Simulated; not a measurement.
TaGe₂: competing structures

Theory: DFT PBE, scalar-relativistic, plane waves, PAW. Settings: cutoff 420 eV, Γ-centred meshes no coarser than 0.19 Å⁻¹ for metals and 0.3 Å⁻¹ for insulators (2π included), Gaussian smearing.

Temperature and zero-point effects are left out. Only the structures computed here compete, so a lower one can exist. The k mesh leaves about 4 meV/atom of noise in metals. Spin–orbit coupling is left out. No run is spin-polarised.

```tsv
#	started from	space group	atoms	V (Å³/atom)	ΔE (meV/atom)	gap on mesh (eV)	rattle test
1	database cell	P6_222 (No. 180)	9	16.4	0	0.00	-
2	MoSi2 (C11b) type	I4/mmm (No. 139)	3	16.5	41	0.00	-
3	a rattled cell	I-42d (No. 122)	6	17.2	80	0.00	-
4	rutile type, changed	P4_2/mnm (No. 136)	6	22.8	505	0.00	-
5	cubic Laves (C15) type	Fd-3m (No. 227)	6	17.5	838	0.00	falls lower
```

The lowest structure: Space group P6_222 (No. 180), hexagonal, a = 5.008 Å, c = 6.799 Å. Ta has 4 Ge at 2.69 Å, 6 Ge at 2.88–2.91 Å and 4 Ta at 3.38 Å; around Ge lie 2 Ge at 2.68 Å, 2 Ta at 2.69 Å, 3 Ge at 2.85–2.91 Å, 3 Ta at 2.88–2.91 Å and 4 Ge at 3.35–3.40 Å. Its energy against the elements is -0.22 eV/atom. Energies over the elements count from the lowest elemental structures computed at the same level, with no empirical corrections.

```cif
data_structure
_symmetry_space_group_name_H-M 'P6_222'
_symmetry_Int_Tables_number 180
_cell_length_a 5.0082
_cell_length_b 5.0082
_cell_length_c 6.7989
_cell_angle_alpha 90.000
_cell_angle_beta 90.000
_cell_angle_gamma 120.000
_cell_volume 147.68
loop_
_atom_site_label
_atom_site_type_symbol
_atom_site_symmetry_multiplicity
_atom_site_Wyckoff_symbol
_atom_site_fract_x
_atom_site_fract_y
_atom_site_fract_z
_atom_site_occupancy
Ta1 Ta 3 d 0.50000 0.00000 0.50000 1
Ge1 Ge 6 j 0.16430 0.32859 0.50000 1
```

The second: Space group I4/mmm (No. 139), tetragonal, a = 3.400 Å, c = 8.542 Å. Ta has 10 Ge at 2.78–2.87 Å and 4 Ta at 3.40 Å; Ge is coordinated by 5 Ta at 2.78–2.87 Å, 5 Ge at 2.79–2.82 Å and 4 Ge at 3.40 Å.

Time and hardware: 9 of the runs behind this needed 1.4 s to 6.6 min of wall time each (median 3 min), on 1 to 4 threads of Arm Neoverse V1 or Intel Xeon Platinum 8581C (Emerald Rapids), where recorded. Some hosts were shared with other jobs. The program was a development build.
